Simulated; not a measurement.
Computed with DFT PBE, scalar-relativistic, plane waves, PAW.

Structure of C:

```
C
1.0
     2.51156    0.00000    0.00000
    -1.25578    2.17508    0.00000
     0.00000    0.00000    4.18036
C
4
Cartesian
  0.0000 1.4501 0.2622
  1.2558 0.7250 2.3524
  0.0000 1.4501 1.8279
  1.2558 0.7250 3.9181
```

Cutoff 420 eV; k points 12×12×6 on the computed 4-atom cell (Γ-centred); Gaussian smearing, width 0.02 eV; no spin polarisation.

Levels along Γ–M–K–Γ–A–L–H–A | L–M | H–K, in eV from a zero inside the gap, sorted by energy at each point. Points in fractions of the primitive reciprocal vectors: Γ (0.000 0.000 0.000), M (0.500 0.000 0.000), K (0.333 0.333 0.000), A (0.000 0.000 0.500), L (0.500 0.000 0.500), H (0.333 0.333 0.500).
| point | k (1/Å, with 2π) | band 5 | band 6 | band 7 | band 8 | band 9 | band 10 | band 11 |
| --- | --- | --- | --- | --- | --- | --- | --- | --- |
| Γ | 0.000 | -4.74 | -2.15 | -1.68 | -1.68 | 3.29 | 3.29 | 3.66 |
| - | 0.206 | -5.01 | -2.34 | -2.23 | -1.92 | 3.38 | 3.63 | 3.88 |
| - | 0.413 | -5.65 | -3.57 | -2.87 | -2.50 | 3.42 | 4.38 | 4.45 |
| - | 0.619 | -6.41 | -5.28 | -3.69 | -3.20 | 3.32 | 4.95 | 5.36 |
| - | 0.825 | -7.11 | -7.10 | -4.74 | -3.85 | 3.16 | 5.55 | 6.04 |
| - | 1.032 | -8.92 | -7.65 | -5.92 | -4.37 | 2.99 | 6.12 | 6.42 |
| - | 1.238 | -10.59 | -7.99 | -7.03 | -4.69 | 2.86 | 6.54 | 6.57 |
| M | 1.444 | -10.88 | -8.10 | -7.58 | -4.80 | 2.81 | 6.41 | 6.61 |
| - | 1.563 | -10.86 | -8.33 | -7.59 | -4.99 | 3.12 | 5.44 | 6.90 |
| - | 1.683 | -10.79 | -8.90 | -7.62 | -5.49 | 3.97 | 4.42 | 7.43 |
| - | 1.802 | -10.79 | -9.58 | -7.70 | -6.21 | 3.50 | 5.21 | 8.08 |
| - | 1.921 | -11.20 | -9.84 | -7.84 | -7.03 | 2.73 | 6.68 | 8.64 |
| - | 2.040 | -11.08 | -9.65 | -8.07 | -7.82 | 2.15 | 8.25 | 9.08 |
| - | 2.159 | -11.07 | -9.29 | -8.43 | -8.40 | 1.79 | 9.49 | 9.74 |
| K | 2.278 | -11.36 | -8.84 | -8.84 | -8.65 | 1.68 | 9.91 | 9.91 |
| - | 2.517 | -10.30 | -9.95 | -8.06 | -7.75 | 2.09 | 8.89 | 9.47 |
| - | 2.755 | -10.84 | -8.98 | -6.90 | -6.49 | 3.10 | 7.63 | 7.70 |
| - | 2.993 | -9.29 | -7.44 | -5.54 | -5.20 | 4.17 | 6.06 | 6.51 |
| - | 3.231 | -7.65 | -5.72 | -4.14 | -4.01 | 4.57 | 4.83 | 5.46 |
| - | 3.470 | -6.16 | -3.94 | -3.05 | -2.89 | 3.96 | 4.26 | 4.60 |
| - | 3.708 | -5.11 | -2.40 | -2.38 | -2.00 | 3.46 | 3.68 | 3.95 |
| Γ | 3.946 | -4.74 | -2.15 | -1.68 | -1.68 | 3.29 | 3.29 | 3.66 |
| - | 4.053 | -4.72 | -2.40 | -1.74 | -1.74 | 3.36 | 3.36 | 3.81 |
| - | 4.161 | -4.64 | -3.06 | -1.92 | -1.92 | 3.56 | 3.56 | 4.17 |
| - | 4.268 | -4.50 | -4.00 | -2.18 | -2.18 | 3.85 | 3.85 | 4.62 |
| - | 4.375 | -4.32 | -4.32 | -2.50 | -2.50 | 4.22 | 4.22 | 5.05 |
| - | 4.483 | -4.09 | -4.09 | -2.84 | -2.84 | 4.64 | 4.64 | 5.42 |
| - | 4.590 | -3.82 | -3.82 | -3.19 | -3.19 | 5.09 | 5.09 | 5.71 |
| A | 4.698 | -3.52 | -3.52 | -3.52 | -3.52 | 5.56 | 5.56 | 5.56 |
| - | 4.904 | -4.12 | -4.12 | -3.76 | -3.76 | 5.46 | 5.46 | 5.94 |
| - | 5.110 | -5.58 | -5.58 | -4.37 | -4.37 | 5.07 | 5.07 | 6.92 |
| - | 5.317 | -7.10 | -7.10 | -5.09 | -5.09 | 4.58 | 4.58 | 7.81 |
| - | 5.523 | -7.26 | -7.26 | -5.77 | -5.77 | 4.18 | 4.18 | 7.39 |
| - | 5.729 | -6.91 | -6.91 | -6.30 | -6.30 | 3.96 | 3.96 | 6.38 |
| - | 5.936 | -6.63 | -6.63 | -6.59 | -6.59 | 4.00 | 4.00 | 5.37 |
| L | 6.142 | -6.75 | -6.75 | -6.47 | -6.47 | 4.20 | 4.20 | 4.81 |
| - | 6.261 | -7.05 | -7.05 | -6.37 | -6.37 | 4.48 | 4.48 | 4.84 |
| - | 6.380 | -7.71 | -7.71 | -6.27 | -6.27 | 4.92 | 4.92 | 5.24 |
| - | 6.499 | -8.55 | -8.55 | -6.18 | -6.18 | 5.07 | 5.07 | 6.30 |
| - | 6.618 | -9.47 | -9.47 | -6.10 | -6.10 | 5.25 | 5.25 | 7.37 |
| - | 6.738 | -10.31 | -10.31 | -6.03 | -6.03 | 5.46 | 5.46 | 7.73 |
| - | 6.857 | -10.92 | -10.92 | -5.97 | -5.97 | 5.63 | 5.63 | 7.51 |
| H | 6.976 | -11.13 | -11.13 | -5.95 | -5.95 | 5.70 | 5.70 | 7.38 |
| - | 7.214 | -10.54 | -10.54 | -6.06 | -6.06 | 5.57 | 5.57 | 7.81 |
| - | 7.452 | -9.31 | -9.31 | -6.38 | -6.38 | 5.58 | 5.58 | 8.50 |
| - | 7.691 | -7.89 | -7.89 | -6.78 | -6.78 | 5.80 | 5.80 | 7.48 |
| - | 7.929 | -7.22 | -7.22 | -6.13 | -6.13 | 5.89 | 5.89 | 6.56 |
| - | 8.167 | -5.96 | -5.96 | -4.81 | -4.81 | 5.73 | 5.73 | 6.06 |
| - | 8.405 | -4.29 | -4.29 | -3.86 | -3.86 | 5.58 | 5.58 | 5.80 |
| A | 8.644 | -3.52 | -3.52 | -3.52 | -3.52 | 5.56 | 5.56 | 5.56 |
| L | 8.644 | -6.75 | -6.75 | -6.47 | -6.47 | 4.20 | 4.20 | 4.81 |
| - | 8.751 | -7.08 | -6.99 | -6.39 | -6.17 | 3.85 | 4.37 | 4.65 |
| - | 8.858 | -7.66 | -7.38 | -6.12 | -6.01 | 3.53 | 4.31 | 5.07 |
| - | 8.966 | -8.42 | -7.64 | -6.32 | -5.65 | 3.27 | 4.55 | 5.52 |
| - | 9.073 | -9.21 | -7.84 | -6.68 | -5.31 | 3.07 | 5.02 | 5.95 |
| - | 9.180 | -9.96 | -7.99 | -7.09 | -5.04 | 2.92 | 5.61 | 6.33 |
| - | 9.288 | -10.60 | -8.07 | -7.44 | -4.86 | 2.83 | 6.16 | 6.60 |
| M | 9.395 | -10.88 | -8.10 | -7.58 | -4.80 | 2.81 | 6.41 | 6.61 |
| H | 9.395 | -11.13 | -11.13 | -5.95 | -5.95 | 5.70 | 5.70 | 7.38 |
| - | 9.502 | -11.54 | -10.70 | -6.07 | -6.07 | 5.87 | 5.87 | 6.14 |
| - | 9.610 | -11.89 | -10.24 | -6.42 | -6.42 | 4.96 | 6.35 | 6.35 |
| - | 9.717 | -12.18 | -9.78 | -6.92 | -6.92 | 3.90 | 7.07 | 7.07 |
| - | 9.825 | -12.41 | -9.34 | -7.52 | -7.52 | 2.99 | 7.93 | 7.93 |
| - | 9.932 | -12.01 | -8.98 | -8.12 | -8.12 | 2.29 | 8.84 | 8.84 |
| - | 10.039 | -11.56 | -8.74 | -8.62 | -8.62 | 1.83 | 9.59 | 9.59 |
| K | 10.147 | -11.36 | -8.84 | -8.84 | -8.65 | 1.68 | 9.91 | 9.91 |

A run of the PBE single point behind this (4 atoms in its input) took 30 s of wall time on one thread of AMD EPYC 9R14 (Zen 4). Command: `dft run input.yaml --threads 1 --pin off --max-ram 2560MiB --backend cpu --events-out ev --progress --plain --runs-dir out`. The host was shared, so the time is rough. The program was a development build.
